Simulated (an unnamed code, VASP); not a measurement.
## EuS in VASP and in the unnamed code

```
Eu S
1.0
     0.00000    2.97850    2.97850
     2.97850    0.00000    2.97850
     2.97850    2.97850    0.00000
Eu S
1 1
Direct
  0.00000 0.00000 0.00000
  0.50000 0.50000 0.50000
```

Alike in both runs: task single point; functional PBE; k mesh 8 × 8 × 8; occupations fermi-dirac, width 0.05 eV; collinear spin, ferromagnetic start.

|  | VASP | unnamed code |
| --- | --- | --- |
| version | VASP 6.6.1 | unnamed code |
| potentials or method | VASP PAW PBE potentials, release 64 (Eu, S) | unnamed-code PAW |
| plane-wave cutoff (eV) | 520 | 420 |
| valence electrons in the cell | 23 | 23 |

The unnamed code gave:

```
gap on the k mesh at the Fermi level (eV)                     : none
pressure (GPa)                                                : -2.5
net moment per atom (μB)                                      : 3.49
size of the moment on the site where the two differ most (μB) : 6.76
```

Question: Estimate VASP's values.

Answer: gap on the k mesh at the Fermi level (eV): none; pressure (GPa): -2.8; net moment per atom (μB): 3.49; size of the moment on the site where the two differ most (μB): 6.59.

Site moments also hang on the region over which each program counts them. A gap of «none» marks a metal or a gap that the smearing closes. The functional is the same, so the differences come from potentials, cutoffs and numerics.

Caveats: spin-orbit coupling is left out, which moves the levels of the heavy elements; a cell with one magnetic atom can't hold antiferromagnetic order, which such compounds often take; without U or exact exchange the f levels are misplaced, which can close gaps and shift moments and volumes. With open d or f shells a metallic result of PBE can be an artefact of self-interaction; +U or a hybrid may open a gap. The state reached can hang on the start; a lower one may exist.

How long it took:

|  | VASP | unnamed code |
| --- | --- | --- |
| wall time | not given | 5.6 s |
| run on | 1 core | 1 thread |
| processor | AMD EPYC 9R45 (Zen 5) | Intel Xeon at 2.3 GHz |
| launch command | `mpirun -np 1 vasp_std > vasp.out` | `dft run input.yaml --threads 1 --pin off --max-ram 3584MiB --backend cpu --events-out ev --progress --plain --runs-dir out` |

Each time is that of a single run on a shared host, so it is rough. A time includes anything else that the run computed. The unnamed code was a development build.
